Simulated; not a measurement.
Clean, relaxed (010) surface of TiGe₂, space group Fddd (No. 70) (top face towards +c; atoms held fixed, by place in the list: 1, 2, 3, 4, 5, 6):

```xyz
12
Lattice="4.9860 0.0000 0.0000 -2.4930 4.2550 0.0000 0.0000 0.0000 23.5528" Properties=species:S:1:pos:R:3 pbc="T T T"
Ti   -1.2465    2.1275    8.5000
Ge    1.2465    3.5583    8.5000
Ge    1.2465    0.6967    8.5000
Ti    2.4930    0.0000   10.6843
Ge    2.4930    2.8242   10.6843
Ge    0.0000    1.4308   10.6843
Ti    1.2465    2.1275   12.8707
Ge   -1.2012    3.5338   12.9397
Ge    3.6942    0.7212   12.9397
Ti    0.0000    0.0000   15.0347
Ge    0.0793    2.8346   15.2194
Ge    2.4137    1.4203   15.2194
```

Method: DFT PBE+D3(BJ), scalar-relativistic, plane waves, PAW. Settings: cutoff 420 eV, Γ-centred mesh 7×7×1 on the computed 12-atom cell, Gaussian smearing of 0.10 eV; no spin polarisation. A dipole correction removes the field between periodic images along c.

Li (atom) is adsorbed on the top face, one adsorbate per 21.2 Å², and relaxed from 2 starting sites (fractions of a and b). The adsorption energy is E(slab + adsorbate) − E(slab) − E(free adsorbate, spin-polarised where open-shell). Heights count from the highest slab atom after relaxation. Δφ is the top face's. Δp counts per cell along +c. Bonded neighbours lie within 1.25 times the sum of covalent radii (1.35 for H) and, on that scale, within 12 % of the closest. With the adsorbate the cell is lengthened along c to keep the vacuum.

```csv
start,ends at,E_ads (eV),height (Å),shortest contact,Δφ (eV),Δp (e·Å)
"top (Ge) at (0.35, 0.67)","(0.50, 0.00), 2 bonded neighbours (Ge)",-2.01,2.00,Li–Ge 2.48 Å,-1.80,+0.215
"hollow (Ge-Ge-Ti) at (0.00, 0.33)","(0.99, 0.49), 2 bonded neighbours (Ge)",-2.05,1.89,Li–Ge 2.47 Å,-1.85,+0.222
```

Among the sites tried, the lowest end comes from the hollow (Ge-Ge-Ti) at (0.00, 0.33) start; other sites may lie lower.

Each end is the local minimum or symmetric point that its start leads to. The slab is only 6.6 Å thick, so the energies aren't converged with thickness.

Wall-clock times, where recorded: PBE+D3(BJ) single point, 74 s on one thread (processor not recorded); PBE+D3(BJ) cell relaxation (6 atoms), 3.1 min on 2 threads of Intel Xeon Platinum 8259CL (Skylake/Cascade Lake); PBE+D3(BJ) relaxation (3 runs, 12 to 13 atoms), 4.4 to 16 min each on 2 threads of Intel Xeon Platinum 8488C (Sapphire Rapids). Launch command of the longest: `dft run input.yaml --threads 2 --pin off --max-ram 5120MiB --backend cpu --events-out ev --progress --plain --runs-dir out`. Each time covers all that its run computed. Some hosts were shared, so the times are rough. The program was a development build.
